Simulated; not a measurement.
CrTe2: the effect of starting spin order

The system is CrTe2.

```xyz
3
Lattice="3.8633 0.0000 0.0000 -1.9316 3.3457 0.0000 0.0000 0.0000 6.1996" Properties=species:S:1:pos:R:3 pbc="T T T"
Te    1.9316    1.1152    4.6365
Te    0.0000    2.2305    1.5631
Cr    0.0000    0.0000    3.0998
```

The cell is a database's computed one.

Alike in all runs:

* Program: an electronic-structure code
* Task: single point
* Functional: PBE
* Potentials or basis: built-in PAW
* Cutoff: 420 eV (not typed: the program's choice for these potentials)
* k mesh: 8 × 8 × 5
* Occupations: fermi-dirac, width 0.05 eV

| starting spin order | spin | starting moments | energy over the lowest run (meV/atom) | pressure (GPa) | largest force (eV/Å) | final net moment (μB) | final largest site moment (μB) |
| --- | --- | --- | --- | --- | --- | --- | --- |
| spin off | no spin polarisation | - | ? | ? | ? | ? | ? |
| fm | collinear spin, ferromagnetic start | [0.0, 0.0, 3.0] μB | 0.0 | -0.6 | 0.04 | 2.52 | 2.74 |
| random | collinear spin, random start | [0.0, 0.0, -2.91] μB | 0.0 | -0.6 | 0.04 | -2.52 | 2.74 |

Problem. What does the run with starting spin order spin off give?

Solution. Energy over the lowest run 315.4 meV/atom; pressure -4.9 GPa; largest force 0.10 eV/Å; final net moment 0.00 μB; final largest site moment 0.00 μB.

Caveats: this functional lacks dispersion, which binds the layers, so the pressure and a relaxed spacing across them are unreliable; a cell with one magnetic atom can't hold antiferromagnetic order, which such compounds often take (some runs).

Timing: 3 timed runs behind this (PBE single point; inputs of 3 atoms) needed 2.4 to 10 s of wall time each, on 2 threads of Arm Neoverse V1. Launch command: `dft run input.yaml --threads 2 --pin off --max-ram 5632MiB --backend cpu --events-out ev --progress --plain --runs-dir out`. The hosts were shared with other jobs. The program was a development build.
